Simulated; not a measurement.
Crystal: TiO.

```
Ti O
1.0
     3.03100    0.00000    0.00000
    -1.51550    2.62492    0.00000
     0.00000    0.00000    3.23770
Ti O
1 1
Direct
  0.66667 0.33333 0.00000
  0.00000 0.00000 0.50000
```

Program: an electronic-structure code. Alike in all runs: task projected density of states; potentials or basis built-in PAW; no spin polarisation; cell as given; k mesh 10 × 10 × 8; cutoff (eV) 420; smearing fermi-dirac 0.05 eV.

Order these runs on this cell by their pressure, lowest first.
A. level PBEsol+U; U Ti d U = 2 eV; hubbard projectors ortho-atomic (the default); double counting fll (the default)
B. level PBEsol
C. level PBEsol+U; U Ti d U = 4 eV; hubbard projectors ortho-atomic (the default); double counting fll (the default)
D. level PBEsol+U; U Ti d U = 8 eV; hubbard projectors ortho-atomic (the default); double counting fll (the default)
E. level PBEsol+U; U Ti d U = 6 eV; hubbard projectors ortho-atomic (the default); double counting fll (the default)

B (-40.4 GPa), A (-38.6 GPa), C (-36.3 GPa), E (-22.2 GPa), D (-11.1 GPa).

Caveats: the PAW data sets come from PBE, with cores solved anew for the run's functional, which leaves a small shift of forces and pressure; the pressure on the cell as given is tens of GPa (some runs); semilocal functionals often make such compounds metallic where correlation or magnetic order opens a gap, which also shifts bond lengths (some runs); U without spin polarisation on a metal has little footing (some runs).

Cost: 5 timed runs behind this (inputs of 2 atoms) needed 2.8 to 9.1 s of wall time each (median 3.9 s), on 2 threads of AMD EPYC 7R43 (Zen 3). Launch command: `dft run input.yaml --threads 2 --pin off --max-ram 5632MiB --backend cpu --events-out ev --progress --plain --runs-dir out`. The hosts were shared with other jobs. The program was a development build.
